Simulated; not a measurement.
## What a change of settings does to a run on Pa

The cell is COD entry 1537782, as deposited and not checked against the literature; nothing was relaxed. The listed cell was then made from it by scaling, straining or moving an atom.

First run: DFT, PBE, PAW with the program's default frozen-core files, scalar-relativistic.

```yaml
crystal:
  lattice:
    - [-1.9433751146, 1.9433751146, 1.6000783938]
    - [1.9433751146, -1.9433751146, 1.6000783938]
    - [1.9433751146, 1.9433751146, -1.6000783938]
  atoms:
    - { symbol: Pa, position: [0.0, 0.0, 0.0] }
kpoints:
  mp_grid: { grid: [13, 13, 13] }
scf:
  occupations: { method: fermi_dirac, width: 0.05 }
hamiltonian:
  xc: pbe
  pseudopotentials: { kind: paw }
output:
  forces: true
  stress: true
  eigenvalues: true
  efg: { contact_densities: true }
```

Result: converged; pressure 2.38 GPa; 6 SCF iterations.

Semilocal functionals without a Hubbard term describe localised f shells poorly; where the shell is localised, the real material differs.

No spin–orbit coupling, which matters for the heavy atoms here.

The input is then changed:

```diff
@@ -11,5 +11,5 @@
   occupations: { method: fermi_dirac, width: 0.05 }
 hamiltonian:
-  xc: pbe
+  xc: rpbe
   pseudopotentials: { kind: paw }
 output:
```

Q: Predict the outcome of the changed run.

A: It converged; pressure 4.32 GPa; 6 SCF iterations.

Run times: of two timed runs behind this, the shorter took 4.1 s of wall time and the longer 4.3 s, on one thread of Intel Xeon Platinum 8488C (Sapphire Rapids), where recorded. Launch command of the longer: `dft run input.yaml --threads 1 --pin off --max-ram 2048MiB --backend cpu --events-out ev --progress --plain --runs-dir out`. Some hosts were shared with other jobs. The program was a development build.
